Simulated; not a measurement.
## Bands of Ba$_{3}$PbO

```
Ba Pb O
1.0
     5.45900    0.00000    0.00000
     0.00000    5.45900    0.00000
     0.00000    0.00000    5.45900
Ba Pb O
3 1 1
Direct
  0.00000 0.50000 0.50000
  0.50000 0.00000 0.50000
  0.50000 0.50000 0.00000
  0.00000 0.00000 0.00000
  0.50000 0.50000 0.50000
```

Atom numbers follow the list: Ba1, Ba2, Ba3, Pb4, O5.

The cell is COD entry 1525464, as deposited and not checked against the literature; nothing was relaxed.

Spin–orbit coupling is left out, though it moves levels of the heavy atoms by tenths of an eV or more.

Computed with DFT, PBE, all-electron LAPW, scalar-relativistic.

Numerical set-up: a Γ-centred 5×5×5 k mesh, Fermi–Dirac smearing of 0.01 eV, basis error target 0.5 meV/atom, no spin polarisation.

Points in fractions of the reciprocal vectors of this cell: Γ (0, 0, 0), X (0, 0.5, 0), M (0.5, 0.5, 0), R (0.5, 0.5, 0.5). The path joins them by straight lines in the order Γ–X–M–Γ–R–X–R–M; legs that retrace an earlier one aren't tabulated. Energies are in eV from the Fermi level.

Task: Metal or insulator at this level of theory?

Result: No gap opens: metallic or semimetallic.

Task: Tabulate bands 60 to 66, counted from the lowest band of the run, along the path.

Result: 
```json
{"k (1/Å)": "0.00", "point": "Γ", "band 60": "-2.88", "band 61": "-0.30", "band 62": "-0.30", "band 63": "0.01", "band 64": "0.01", "band 65": "0.01", "band 66": "0.36"}
{"k (1/Å)": "0.14", "point": "", "band 60": "-2.90", "band 61": "-0.79", "band 62": "-0.20", "band 63": "-0.20", "band 64": "-0.16", "band 65": "0.05", "band 66": "0.30"}
{"k (1/Å)": "0.29", "point": "", "band 60": "-2.93", "band 61": "-1.56", "band 62": "-0.48", "band 63": "-0.48", "band 64": "0.16", "band 65": "0.23", "band 66": "0.64"}
{"k (1/Å)": "0.43", "point": "", "band 60": "-2.96", "band 61": "-2.11", "band 62": "-0.68", "band 63": "-0.68", "band 64": "0.31", "band 65": "0.77", "band 66": "1.22"}
{"k (1/Å)": "0.58", "point": "X", "band 60": "-2.98", "band 61": "-2.31", "band 62": "-0.75", "band 63": "-0.75", "band 64": "0.38", "band 65": "1.10", "band 66": "1.96"}
{"k (1/Å)": "0.72", "point": "", "band 60": "-2.99", "band 61": "-2.20", "band 62": "-0.88", "band 63": "-0.85", "band 64": "0.52", "band 65": "1.12", "band 66": "1.84"}
{"k (1/Å)": "0.86", "point": "", "band 60": "-3.03", "band 61": "-1.90", "band 62": "-1.13", "band 63": "-1.05", "band 64": "0.93", "band 65": "1.22", "band 66": "1.62"}
{"k (1/Å)": "1.01", "point": "", "band 60": "-3.07", "band 61": "-1.56", "band 62": "-1.33", "band 63": "-1.22", "band 64": "1.44", "band 65": "1.51", "band 66": "1.53"}
{"k (1/Å)": "1.15", "point": "M", "band 60": "-3.08", "band 61": "-1.40", "band 62": "-1.40", "band 63": "-1.29", "band 64": "1.59", "band 65": "1.59", "band 66": "2.05"}
{"k (1/Å)": "1.35", "point": "", "band 60": "-3.05", "band 61": "-1.60", "band 62": "-1.32", "band 63": "-1.16", "band 64": "1.09", "band 65": "1.49", "band 66": "1.56"}
{"k (1/Å)": "1.56", "point": "", "band 60": "-2.99", "band 61": "-1.58", "band 62": "-1.08", "band 63": "-0.81", "band 64": "0.42", "band 65": "0.78", "band 66": "1.09"}
{"k (1/Å)": "1.76", "point": "", "band 60": "-2.91", "band 61": "-0.88", "band 62": "-0.68", "band 63": "-0.36", "band 64": "-0.05", "band 65": "0.21", "band 66": "0.58"}
{"k (1/Å)": "1.96", "point": "Γ", "band 60": "-2.88", "band 61": "-0.30", "band 62": "-0.30", "band 63": "0.01", "band 64": "0.01", "band 65": "0.01", "band 66": "0.36"}
{"k (1/Å)": "2.21", "point": "", "band 60": "-3.10", "band 61": "-1.10", "band 62": "-0.63", "band 63": "-0.63", "band 64": "0.18", "band 65": "0.18", "band 66": "0.59"}
{"k (1/Å)": "2.46", "point": "", "band 60": "-3.63", "band 61": "-1.77", "band 62": "-0.79", "band 63": "-0.79", "band 64": "0.79", "band 65": "0.79", "band 66": "1.45"}
{"k (1/Å)": "2.71", "point": "", "band 60": "-4.19", "band 61": "-1.23", "band 62": "-0.57", "band 63": "-0.57", "band 64": "1.22", "band 65": "1.22", "band 66": "1.28"}
{"k (1/Å)": "2.96", "point": "R", "band 60": "-4.44", "band 61": "-0.28", "band 62": "-0.28", "band 63": "-0.28", "band 64": "0.83", "band 65": "0.83", "band 66": "0.83"}
{"k (1/Å)": "3.17", "point": "", "band 60": "-4.22", "band 61": "-0.90", "band 62": "-0.79", "band 63": "-0.36", "band 64": "1.06", "band 65": "1.21", "band 66": "1.26"}
{"k (1/Å)": "3.37", "point": "", "band 60": "-3.69", "band 61": "-1.52", "band 62": "-1.37", "band 63": "-0.52", "band 64": "1.27", "band 65": "1.44", "band 66": "1.56"}
{"k (1/Å)": "3.57", "point": "", "band 60": "-3.18", "band 61": "-2.08", "band 62": "-1.14", "band 63": "-0.68", "band 64": "0.66", "band 65": "1.15", "band 66": "1.81"}
{"k (1/Å)": "3.78", "point": "X", "band 60": "-2.98", "band 61": "-2.31", "band 62": "-0.75", "band 63": "-0.75", "band 64": "0.38", "band 65": "1.10", "band 66": "1.96"}
{"k (1/Å)": "4.59", "point": "R", "band 60": "-4.44", "band 61": "-0.28", "band 62": "-0.28", "band 63": "-0.28", "band 64": "0.83", "band 65": "0.83", "band 66": "0.83"}
{"k (1/Å)": "4.73", "point": "", "band 60": "-4.26", "band 61": "-0.57", "band 62": "-0.57", "band 63": "-0.47", "band 64": "0.92", "band 65": "1.13", "band 66": "1.13"}
{"k (1/Å)": "4.88", "point": "", "band 60": "-3.80", "band 61": "-1.00", "band 62": "-1.00", "band 63": "-0.85", "band 64": "1.18", "band 65": "1.53", "band 66": "1.53"}
{"k (1/Å)": "5.02", "point": "", "band 60": "-3.30", "band 61": "-1.30", "band 62": "-1.30", "band 63": "-1.17", "band 64": "1.60", "band 65": "1.60", "band 66": "1.63"}
{"k (1/Å)": "5.16", "point": "M", "band 60": "-3.08", "band 61": "-1.40", "band 62": "-1.40", "band 63": "-1.29", "band 64": "1.59", "band 65": "1.59", "band 66": "2.05"}
```

Time and hardware: the run behind this (5 atoms in its input) took 48 s (wall time) on 2 threads (processor not recorded). The program was a development build.
